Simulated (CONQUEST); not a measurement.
MnPd:

```xyz
2
Lattice="3.1101 0.0000 0.0000 0.0000 3.1101 0.0000 0.0000 0.0000 3.1101" Properties=species:S:1:pos:R:3 pbc="T T T"
Pd    1.5551    1.5551    1.5551
Mn    0.0000    0.0000    0.0000
```

The cell comes from a database or a generator and needn't be the stable form of this composition.

```yaml
Program: CONQUEST 1.3
Task: single point
Functional: PBE
Potentials_or_basis: PseudoDojo NC PBE, DZP, grid cutoff 150 Ha
k_mesh: 9 × 9 × 9
Occupations: fermi-dirac, width 0.05 eV
Spin: collinear spin, ferromagnetic start
Starting_moments: "[0.0, 4.0] μB"
```

On this cell: pressure 2.8 GPa; largest force zero by symmetry; net moment 4.42 μB per cell; site moments Pd +0.08; Mn +4.33 μB; band gap on the k mesh none (metal or under the smearing width).

The same run follows on a disturbed copy (atoms moved at random, drawn with an rms of 0.05 Å):

```
Pd Mn
1.0
     3.11013    0.00000    0.00000
     0.00000    3.11013    0.00000
     0.00000    0.00000    3.11013
Pd Mn
1 1
Direct
  0.49017 0.49761 0.49537
  0.00981 0.97644 0.98451
```

What changes?

The energy (extrapolated to zero smearing) moves by +14.1 meV/atom; pressure 3.4 GPa; largest force 0.591 eV/Å; net moment 4.41 μB per cell; site moments Pd +0.08; Mn +4.33 μB; band gap on the k mesh none (metal or under the smearing width).

Forces on the atoms (eV/Å):
```
Pd   0.380 -0.402 -0.209
Mn  -0.378  0.404  0.210
```

Stress tensor (GPa, compression positive):
```
 3.30 -0.38 -0.17
-0.38  3.30  0.29
-0.17  0.29  3.46
```

Caveats: moments can come out somewhat high in this basis; the basis of atomic orbitals isn't converged, which shifts pressures, moduli and gaps.

Time and hardware: two timed runs behind this (PBE single point) took 3.2 min of wall time each, on one thread of Intel Xeon Platinum 8581C (Emerald Rapids). Launch command: `OMP_NUM_THREADS=1 Conquest`. The hosts were shared with other jobs, which can slow a run.
